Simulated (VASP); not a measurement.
# BaF2 (Fm-3m) in VASP: single point with PBEsol

Aim: the single point of BaF2 with PBEsol.

All numbers are computed with VASP 6.6.1; they aren't measurements. Logs are shortened: lines on timing, memory, paths and dates and some standing lists are left out, and cuts for length are marked.

**1. The cell of the first run**

The structure is cubic, space group Fm-3m (No. 225). Conventional cell: a = 6.138 Å, b = 6.138 Å, c = 6.138 Å, α = 90.00°, β = 90.00°, γ = 90.00°. Within 3.5 Å of Ba (site symmetry m-3m) lie 8 F at 2.66 Å. Within 3.5 Å of F (site symmetry -43m) lie 4 Ba at 2.66 Å and 6 F at 3.07 Å.

**2. Single point, PBEsol**

Input file INCAR:

```
ALGO     = Normal         # electronic algorithm
EDIFF    = 1E-6           # SCF threshold, eV
ENCUT    = 520            # plane-wave cutoff, eV
GGA      = PS             # functional
ISIF     = 2              # what is computed and relaxed
ISMEAR   = -1             # smearing method
LASPH    = True           # aspherical terms in the spheres
LCHARG   = False          # write CHGCAR
LREAL    = False          # projectors in reciprocal space
LWAVE    = False          # write WAVECAR
NBANDS   = 19             # bands
NELM     = 60             # most SCF steps
PREC     = Accurate       # precision mode
SIGMA    = 0.01           # smearing width, eV
```

Input file KPOINTS:

```
k-points
0
Gamma
  8 8 8
```

Input file POSCAR:

```
BaF2
1.0
    0.0000000000      3.0689858240      3.0689858240
    3.0689858240      0.0000000000      3.0689858240
    3.0689858240      3.0689858240      0.0000000000
Ba F
1 2
Direct
    0.0000000000      0.0000000000      0.0000000000
    0.2500000000      0.2500000000      0.2500000000
    0.7500000000      0.7500000000      0.7500000000
```

Potentials or basis: VASP PAW PBE potentials, release 64 (Ba_sv, F).

Started as:

```
$ cat potpaw_PBE.64/Ba_sv/POTCAR potpaw_PBE.64/F/POTCAR > POTCAR
$ mpirun -np 1 vasp_std > vasp.out
```

OUTCAR:

```text
EDIFF = 1E-6
   ENCUT = 520
   GGA = PS
   ISIF = 2
   ISMEAR = -1
   LASPH = True
   LREAL = False
   NELM = 60
   PREC = Accurate

 ion  position               nearest neighbor table
   1  0.000  0.000  0.000-   3 2.66   3 2.66   3 2.66   2 2.66   2 2.66   2 2.66   3 2.66   2 2.66

   2  0.250  0.250  0.250-   1 2.66   1 2.66   1 2.66   1 2.66
   3  0.750  0.750  0.750-   1 2.66   1 2.66   1 2.66   1 2.66

  LATTYP: Found a face centered cubic cell.
 ALAT       =     6.1379716480

  Lattice vectors:

 A1 = (   0.0000000000,   3.0689858240,   3.0689858240)
 A2 = (   3.0689858240,   0.0000000000,   3.0689858240)
 A3 = (   3.0689858240,   3.0689858240,   0.0000000000)

Analysis of symmetry for initial positions (statically):
=====================================================================
 Subroutine PRICEL returns:
 Original cell was already a primitive cell.

 Routine SETGRP: Setting up the symmetry group for a
 face centered cubic supercell.

 Subroutine GETGRP returns: Found 48 space group operations
 (whereof 48 operations were pure point group operations)
 out of a pool of 48 trial point group operations.

The static configuration has the point symmetry O_h .

Analysis of symmetry for dynamics (positions and initial velocities):
=====================================================================
 Subroutine PRICEL returns:
 Original cell was already a primitive cell.

 Routine SETGRP: Setting up the symmetry group for a
 face centered cubic supercell.

 Subroutine GETGRP returns: Found 48 space group operations
 (whereof 48 operations were pure point group operations)
 out of a pool of 48 trial point group operations.

The dynamic configuration has the point symmetry O_h .

 Subroutine INISYM returns: Found 48 space group operations
 (whereof 48 operations are pure point group operations),
 and found     1 'primitive' translations

----------------------------------------------------------------------------------------

                                     Primitive cell

  volume of cell :      57.8116

  direct lattice vectors                    reciprocal lattice vectors
     0.000000000  3.068985824  3.068985824    -0.162920270  0.162920270  0.162920270
     3.068985824  0.000000000  3.068985824     0.162920270 -0.162920270  0.162920270
     3.068985824  3.068985824  0.000000000     0.162920270  0.162920270 -0.162920270

  length of vectors
     4.340201375  4.340201375  4.340201375     0.282186186  0.282186186  0.282186186

  position of ions in fractional coordinates (direct lattice)
     0.000000000  0.000000000  0.000000000
     0.250000000  0.250000000  0.250000000
     0.750000000  0.750000000  0.750000000

  ion indices of the primitive-cell ions
   primitive index   ion index
                 1           1
                 2           2
                 3           3

----------------------------------------------------------------------------------------

 KPOINTS: k-points

Automatic generation of k-mesh.
 Grid dimensions read from file:
 generate k-points for:    8    8    8

 Generating k-lattice:

  Cartesian coordinates                     Fractional coordinates (reciprocal lattice)
    -0.020365034  0.020365034  0.020365034     0.125000000  0.000000000  0.000000000
     0.020365034 -0.020365034  0.020365034     0.000000000  0.125000000  0.000000000
     0.020365034  0.020365034 -0.020365034     0.000000000  0.000000000  0.125000000

  Length of vectors
     0.035273273  0.035273273  0.035273273

  Shift w.r.t. Gamma in fractional coordinates (k-lattice)
     0.000000000  0.000000000  0.000000000

 Subroutine IBZKPT returns following result:
 ===========================================

 Found     29 irreducible k-points:

 Following reciprocal coordinates:
            Coordinates               Weight
  0.000000  0.000000  0.000000      1.000000
  0.125000  0.000000  0.000000      8.000000
  0.250000  0.000000  0.000000      8.000000
  0.375000  0.000000  0.000000      8.000000
  0.500000  0.000000  0.000000      4.000000
  0.125000  0.125000  0.000000      6.000000
[... 16 lines left out ...]
  0.500000  0.250000  0.125000     48.000000
 -0.375000  0.250000  0.125000     24.000000
 [... further k-points ...]
   k-points           NKPTS =     29   k-points in BZ     NKDIM =     29   number of bands    NBANDS=     19
   number of dos      NEDOS =    301   number of ions     NIONS =      3
   total plane-waves  NPLWV =  32768
   dimension x,y,z NGX =    32 NGY =   32 NGZ =   32
   dimension x,y,z NGXF=    64 NGYF=   64 NGZF=   64
   ions per type =               1   2
   NGX,Y,Z   is equivalent  to a cutoff of  12.26, 12.26, 12.26 a.u.
   NGXF,Y,Z  is equivalent  to a cutoff of  24.51, 24.51, 24.51 a.u.
 SYSTEM =  unknown system
   PREC   = accura    normal or accurate (medium, high low for compatibility)
   ISTART =      0    job   : 0-new  1-cont  2-samecut
   ICHARG =      2    charge: 1-file 2-atom 10-const
   ISPIN  =      1    spin polarized calculation?
   LNONCOLLINEAR =      F non collinear calculations
   LSORBIT =      F    spin-orbit coupling
   LASPH  =      T    aspherical Exc in radial PAW
   ENCUT  =  520.0 eV  38.22 Ry    6.18 a.u.   8.07  8.07  8.07*2*pi/ulx,y,z
   NELM   =     60;   NELMIN=  2; NELMDL= -5     # of ELM steps
   EDIFF  = 0.1E-05   stopping-criterion for ELM
   LREAL  =      F    real-space projection
   EDIFFG = 0.1E-04   stopping-criterion for IOM
   NSW    =      0    number of steps for IOM
   IBRION =     -1    ionic relax: 0-MD 1-quasi-New 2-CG
   NFREE  =      0    steps in history (QN), initial steepest desc. (CG)
   ISIF   =      2    stress and relaxation
   ISYM   =      2    0-nonsym 1-usesym 2-fastsym
   POTIM  = 0.5000    time-step for ionic-motion
   TEBEG  =    0.0;   TEEND  =   0.0 temperature during run
   PSTRESS=    0.0 pullay stress
   NELECT =      24.0000    total number of electrons
   NUPDOWN=      -1.0000    fix difference up-down
   EMIN   =  10.00;   EMAX   =-10.00  energy-range for DOS
   EFERMI =   0.00;   METHOD = LEGACY
   ISMEAR =    -1;   SIGMA  =   0.01  broadening in eV -4-tet -1-fermi 0-gaus
   EFERMI_NEDOS =   21; number of points for ismear=-14 and -15
   IALGO  =     38    algorithm
   IMIX   =      4    mixing-type and parameters
     AMIX     =   0.40;   BMIX     =  1.00
     AMIX_MAG =   1.60;   BMIX_MAG =  1.00
  volume/ion in A,a.u.               =      19.27       130.04
  Fermi-wavevector in a.u.,A,eV,Ry     =   1.221257  2.307841 20.292660  1.491468
  Thomas-Fermi vector in A             =   2.356446
   LORBIT       =      0    0 simple, 1 ext, 2 COOP (PROOUT), +10 PAW based schemes
   GGA     = PS    functional components
   LHFCALC =     F    Hartree Fock is set to
   AEXX    =    0.0000 exact exchange contribution
   IVDW    =     0    specifies the selected vdW correction
   LEPSILON=     F    determine dielectric tensor
   LRPA    =     F    only Hartree local field effects (RPA)
 non-spin polarized calculation
  energy-cutoff  :      520.00
  volume of cell :       57.81
 maximum number of plane-waves:      1588
   NGX = 17   NGY = 17   NGZ = 17

 number of electron      23.9999988 magnetization

 Free energy of the ion-electron system (eV)
  ---------------------------------------------------
  ext. energy  EPLUGINS =         0.00000000
  ---------------------------------------------------
  free energy    TOTEN  =       -17.63567935 eV

  energy without entropy =      -17.63567935  energy(sigma->0) =      -17.63567935

 E-fermi :  -1.8033     XC(G=0):  -9.0583

 val. band max:       -2.0605518361   @ k =  -0.2500   0.2500   0.0000
 cond. band min:       4.6865608569   @ k =   0.0000   0.0000   0.0000
 fundamental gap:      6.7471126931
 Fermi energy:        -1.8033088572

 k-point     1 :       0.0000    0.0000    0.0000
  band No.  band energies     occupation
      1     -25.0742      2.00000
      2     -20.9186      2.00000
      3     -20.8339      2.00000
      4      -9.8559      2.00000
      5      -9.8559      2.00000
      6      -9.8559      2.00000
[... 11 lines left out ...]
     18       9.5035      0.00000
     19      13.4666      0.00000

 k-point     2 :       0.1250    0.0000    0.0000
  band No.  band energies     occupation
      1     -25.0396      2.00000
      2     -20.9372      2.00000
      3     -20.8784      2.00000
      4      -9.8888      2.00000
      5      -9.8845      2.00000
      6      -9.8845      2.00000
[... 11 lines left out ...]
     18       9.5149      0.00000
     19      12.7848      0.00000

 k-point     3 :       0.2500    0.0000    0.0000
  band No.  band energies     occupation
      1     -24.9522      2.00000
      2     -21.0184      2.00000
      3     -20.9498      2.00000
      4      -9.9586      2.00000
      5      -9.9513      2.00000
      6      -9.9513      2.00000
[... 11 lines left out ...]
     18       9.5612      0.00000
     19      11.7682      0.00000

 k-point     4 :       0.3750    0.0000    0.0000
  band No.  band energies     occupation
      1     -24.8590      2.00000
      2     -21.1415      2.00000
      3     -20.9854      2.00000
      4     -10.0169      2.00000
      5     -10.0152      2.00000
      6     -10.0152      2.00000
[... 11 lines left out ...]
     18       9.6398      0.00000
     19      11.6276      0.00000

 k-point     5 :       0.5000    0.0000    0.0000
  band No.  band energies     occupation
      1     -24.8185      2.00000
      2     -21.1958      2.00000
      3     -20.9983      2.00000
      4     -10.0409      2.00000
      5     -10.0409      2.00000
      6     -10.0381      2.00000
[... 11 lines left out ...]
     18       9.6855      0.00000
     19      12.0462      0.00000
[... 334 lines left out ...]
      2     -21.2809      2.00000
      3     -21.0605      2.00000
      4     -10.3106      2.00000
      5     -10.3106      2.00000
      6      -9.6598      2.00000
[... 11 lines left out ...]
     18      11.0075      0.00000
     19      13.0866      0.00000

 k-point    22 :       0.3750    0.2500    0.1250
  band No.  band energies     occupation
      1     -24.8843      2.00000
      2     -21.0655      2.00000
      3     -21.0184      2.00000
      4     -10.0848      2.00000
      5     -10.0729      2.00000
      6      -9.8496      2.00000
[... 11 lines left out ...]
     18       9.9185      0.00000
     19      12.4135      0.00000

 k-point    23 :       0.5000    0.2500    0.1250
  band No.  band energies     occupation
      1     -24.8069      2.00000
      2     -21.1477      2.00000
      3     -21.0662      2.00000
      4     -10.1600      2.00000
      5     -10.0741      2.00000
      6      -9.9221      2.00000
[... 11 lines left out ...]
     18      10.3949      0.00000
     19      12.1236      0.00000

 k-point    24 :      -0.3750    0.2500    0.1250
  band No.  band energies     occupation
      1     -24.7736      2.00000
      2     -21.1844      2.00000
      3     -21.0849      2.00000
      4     -10.1900      2.00000
      5     -10.0136      2.00000
      6     -10.0123      2.00000
[... 11 lines left out ...]
     18      10.6696      0.00000
     19      12.0420      0.00000

 [... further k-points ...]
[... 5 lines left out ...]
  --------------------------------------------------------------------------------------
  -------------------------------------------------------------------------------------
  Total        0.4471282      0.4471282      0.4471282     -0.0000000      0.0000000     -0.0000000
  in kB       12.3916169     12.3916169     12.3916169     -0.0000000      0.0000000     -0.0000000
  external PRESSURE =      12.3916169 kB  Pullay stress =       0.0000000 kB

 VOLUME and BASIS-vectors are now :
 -----------------------------------------------------------------------------
  energy-cutoff  :      520.00
  volume of cell :       57.81
      direct lattice vectors                 reciprocal lattice vectors
     0.000000000  3.068985824  3.068985824    -0.162920270  0.162920270  0.162920270
     3.068985824  0.000000000  3.068985824     0.162920270 -0.162920270  0.162920270
     3.068985824  3.068985824  0.000000000     0.162920270  0.162920270 -0.162920270

 POSITION                                       TOTAL-FORCE (eV/Angst)
 -----------------------------------------------------------------------------------
      0.00000      0.00000      0.00000        -0.000000     -0.000000     -0.000000
      1.53449      1.53449      1.53449         0.000000      0.000000      0.000000
      4.60348      4.60348      4.60348        -0.000000     -0.000000     -0.000000
 -----------------------------------------------------------------------------------
    total drift:                               -0.000000     -0.000000      0.000000

  FREE ENERGIE OF THE ION-ELECTRON SYSTEM (eV)
  ---------------------------------------------------
  free  energy   TOTEN  =       -17.6356793478 eV

  energy  without entropy=      -17.6356793478  energy(sigma->0) =      -17.63567935
```

It took 12 s on 1 thread of Intel Xeon Platinum 8488C (Sapphire Rapids), shared host; peak memory 0.18 GiB.

Results:

* Free energy: -17.6357 eV
* Pressure: 1.2 GPa
* Band gap on the k mesh: 6.75 eV (least direct gap 6.85 eV)

Caveat: the PAW data sets were made with another functional, which shifts forces and pressure a little; spin-orbit coupling is left out, which moves the levels of the heavy elements.
